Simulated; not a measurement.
# Electric field gradients in H4OF2

The cell is an entry of the Crystallography Open Database (COD), its atoms then relaxed with PBE in this cell.

Space group P2_1/c (No. 14); a = 3.4710, b = 6.0090, c = 11.3700 Å, β = 96.80°.

```csv
site,Wyckoff,site symmetry,x,y,z
H1,4e,1,0.0789,0.3511,0.3851
H5,4e,1,0.2669,0.3059,0.0555
H9,4e,1,0.3323,0.3970,0.1972
H13,4e,1,0.5969,0.1845,0.1543
O,4e,1,0.4618,0.3324,0.1278
F21,4e,1,0.1951,0.4868,0.3038
F25,4e,1,0.9774,0.2508,0.4474
```

One atom of each set is listed.

All values are calculated (DFT, PBE, plane waves and PAW, scalar-relativistic, 420 eV cutoff, Γ-centred 6×4×2 k-points, Fermi–Dirac smearing 0.02 eV), not measured.

Conventions: |V_zz| ≥ |V_yy| ≥ |V_xx|, η = (V_xx − V_yy)/V_zz, C_Q = eQV_zz/h.

2H: I = 1, Q = 2.858 mb; 17O: I = 5/2, Q = -25.58 mb. Nuclear quadrupole moments: year-2017 set (Pyykkö).

```json
{"site": "H1", "atoms": "4", "first shell": "1 F at 1.02 Å; also 1 F at 1.33 Å", "V_xx, V_yy, V_zz (10²¹ V/m²)": "-0.84, -0.90, 1.74", "η": "0.04", "C_Q (MHz)": "0.120"}
{"site": "H5", "atoms": "4", "first shell": "1 O at 1.01 Å; also 1 F at 1.53 Å", "V_xx, V_yy, V_zz (10²¹ V/m²)": "-1.03, -1.41, 2.44", "η": "0.15", "C_Q (MHz)": "0.169"}
{"site": "H9", "atoms": "4", "first shell": "1 O at 1.03 Å; also 1 F at 1.46 Å", "V_xx, V_yy, V_zz (10²¹ V/m²)": "-0.87, -1.17, 2.04", "η": "0.15", "C_Q (MHz)": "0.141"}
{"site": "H13", "atoms": "4", "first shell": "1 O at 1.03 Å; also 1 F at 1.44 Å", "V_xx, V_yy, V_zz (10²¹ V/m²)": "-0.79, -1.15, 1.94", "η": "0.19", "C_Q (MHz)": "0.134"}
{"site": "O", "atoms": "4", "first shell": "3 H at 1.01–1.03 Å", "V_xx, V_yy, V_zz (10²¹ V/m²)": "5.83, 7.14, -12.96", "η": "0.10", "C_Q (MHz)": "8.02"}
{"site": "F21", "atoms": "4", "first shell": "1 F at 2.35 Å, 2 O at 2.47–2.48 Å; also 3 H at 1.33–1.46 Å, 2 O at 3.18–3.25 Å, 2 F at 3.26–3.32 Å", "V_xx, V_yy, V_zz (10²¹ V/m²)": "1.93, 5.30, -7.23", "η": "0.47", "C_Q (MHz)": "–"}
{"site": "F25", "atoms": "4", "first shell": "1 H at 1.02 Å; also 1 H at 1.53 Å", "V_xx, V_yy, V_zz (10²¹ V/m²)": "-5.52, -10.31, 15.83", "η": "0.30", "C_Q (MHz)": "–"}
```

At H5, H9 and H13 V_zz points along its bond to O (within 2°) in each case. At O and F21 V_zz stands upright on the plane through its three neighbours (within 6°) in each case. At H1 V_zz points along its bond to F (within 1°).

F has no stable isotope with a ground-state quadrupole moment in the table, so no C_Q is given.

The entry's hydrogen positions were far off; the other atoms hardly move on relaxation.

Cost: the run behind this (28 atoms in its input) took 3.1 min on one thread of Arm Neoverse V2. Command: `dft run input.yaml --threads 1 --pin off --max-ram 3072MiB --backend cpu --events-out ev --progress --plain --runs-dir out`. The host was shared, so the time is rough. The program was a development build.
